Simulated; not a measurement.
CuCl2: equation of state with r2SCAN

CuCl2:

```
CELL_PARAMETERS angstrom
-2.25486 2.25486 6.85990
2.25486 -2.25486 6.85990
2.25486 2.25486 -6.85990
ATOMIC_POSITIONS crystal
Cu 0.00000 0.00000 0.00000
Cl 0.00000 0.50000 0.50000
Cl 0.50000 0.00000 0.50000
```

Measurements of this composition are mostly on another form, of space group No. 12.

| Item | Value |
| --- | --- |
| Program | unnamed code |
| Task | equation of state |
| Functional | r2SCAN |
| Potentials or basis | all-electron LAPW, scalar-relativistic |
| Basis error allowed | 0.002 eV/atom |
| k mesh | 8 × 8 × 8 |
| Occupations | fermi-dirac, width 0.05 eV |
| Spin | no spin polarisation |

```yaml
Equilibrium_volume: 45.94 Å³/atom
Bulk_modulus_at_fixed_shape_and_positions: 24 GPa
Pressure_derivative_of_the_bulk_modulus: 4.8
```

Energy against volume, from the lowest point:
```tsv
volume (Å³/atom)	energy (meV/atom)
43.714	8.68
44.644	2.68
45.574	0.00
46.505	0.28
47.435	3.19
48.365	8.45
49.295	15.78
```

All runs of the series together: 6.1 min on 2 threads of AMD EPYC 7R43 64-Core Processor (Zen 3), with other jobs on the host.

Caveat: the cell was scaled at fixed shape and fractional positions, which overstates the stiffness of a crystal with free parameters, most of all of layers and chains; the run has no spin polarisation.
